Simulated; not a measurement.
# Where the states of RbCl lie

```xyz
2
Lattice="3.7420 0.0000 0.0000 0.0000 3.7420 0.0000 0.0000 0.0000 3.7420" Properties=species:S:1:pos:R:3 pbc="T T T"
Rb    0.0000    0.0000    0.0000
Cl    1.8710    1.8710    1.8710
```

The cell is COD entry 1011313, as deposited and not checked against the literature; nothing was relaxed.

Theory: DFT, LDA, all-electron LAPW, scalar-relativistic.

Sampling and basis: a Γ-centred 7×7×7 k mesh, Fermi–Dirac smearing of 0.02 eV, basis error target 0.25 meV/atom, no spin polarisation.

States per eV and cell, averaged over 0.4 eV, from -8.9 to 0.1 eV, with energies (bin centres) from the valence-band top; empty bins are left out. The partial columns, the largest 3 alone, are projections on Löwdin-orthogonalised atomic shells (those that the program's projection atoms carry: the occupied ones and, for some elements, an empty d or f shell; other empty shells have no column), summed over atoms of an element. Weights on diffuse s and p shells depend on that basis and aren't pure angular character.

| E (eV) | total | Rb 4p | Cl 3p | Rb 5s |
| --- | --- | --- | --- | --- |
| -8.8 | 2.13 | 2.03 | 0.07 | 0.00 |
| -8.4 | 6.87 | 6.58 | 0.14 | 0.02 |
| -8.0 | 6.00 | 5.90 | 0.04 | 0.02 |
| -2.0 | 0.01 | 0.00 | 0.01 | 0.00 |
| -1.6 | 0.99 | 0.02 | 0.88 | 0.08 |
| -1.2 | 4.60 | 0.12 | 4.22 | 0.18 |
| -0.8 | 3.11 | 0.07 | 2.94 | 0.03 |
| -0.4 | 4.53 | 0.06 | 4.39 | 0.02 |
| 0.0 | 1.76 | 0.01 | 1.73 | 0.00 |

(1) Which of the resolved shells contributes most in the top eV of the valence band?

## Answers

(1) Cl 3p, with 96 % of all states there; Rb 4p follows with 2 %.

Cost: the run behind this (2 atoms in its input) took 9.6 s of wall time on one thread of Intel Xeon Platinum 8375C (Ice Lake), with a peak memory of 0.3 GiB. Launch command: `dft run input.yaml --threads 1 --pin off --max-ram 3072MiB --backend cpu --events-out ev --progress --plain --runs-dir out`. The host was shared, so the time is rough. The program was a development build.
